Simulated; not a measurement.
# GdRh: pressure against volume per atom

Periodic Kohn-Sham DFT of a crystal at fixed atoms; pressure and stress are positive in compression; the energy is the free energy less that of spherical unpolarised free atoms; site moments are those in the method's own spheres, positive along +z. The results are calculated, by an electronic-structure code.

Cell of the first row (space group Pm-3m, No. 221):
```
CELL_PARAMETERS angstrom
3.36550 0.00000 0.00000
0.00000 3.36550 0.00000
0.00000 0.00000 3.36550
ATOMIC_POSITIONS crystal
Gd 0.00000 0.00000 0.00000
Rh 0.50000 0.50000 0.50000
```

Settings of every row: method frozen-core PAW; functional PBE; relativity scalar; k mesh 10x10x10; filling fermi-dirac; smearing width 0.05 eV; wave cutoff 420 eV; paw set soft_2.

Atom:
```
element  start moment (bohr magneton)
     Gd                             7
     Rh                             0
```

Limits: no spin-orbit coupling on heavy atoms; open f shell, the state may not be the lowest; with one magnetic atom in the cell only parallel moments are possible.

```
row  volume per atom (Å³)  pressure (GPa)
  1                19.059          10.642
  2                 19.86           5.067
  3                20.265            2.66
  4                 20.67               ?
  5                21.481           -3.22
```

Cell moment is 7 bohr magneton in every row.

Question: what pressure should row 4 give?

Worked fit of pressure. Take u = (V_r/V)^(2/3) − 1 with V_r = 20.062 Å³ an atom, which is twice the finite (Eulerian) strain; such expansions in the strain, on which the Birch-Murnaghan equation of state is built, carry the rest volume and the bulk modulus. The shown rows have u = 0.03478, 0.00677, -0.00669, -0.04454. Least squares give pressure = 3.8352 + 179.333 × u + 470.21 × u² GPa; a straight line predicts inner rows, each left out in turn, worse (root mean square 0.48 against 0.0076 GPa). The rows lie off it by 0.001, -0.004, 0.003, -0.001. The withheld row has u = -0.01971, so the fit gives 3.8352 + 179.333 × (-0.01971) + 470.21 × (-0.01971)² = 0.483 GPa.

The calculation gave 0.494 GPa. The fit lies 0.011 GPa (2.2 % of the value, 0.079 % of the column's range) below it; its largest miss of a shown row is 0.004 GPa.

Cost: 5 timed runs behind this (inputs of 2 atoms) took 15 to 28 s of wall time each (median 17 s), on one thread of Arm Neoverse V1. Launch command: `dft run input.yaml --threads 1 --pin off --max-ram 3072MiB --backend cpu --events-out ev --progress --plain --runs-dir out`. The hosts were shared, and the program was a development build.
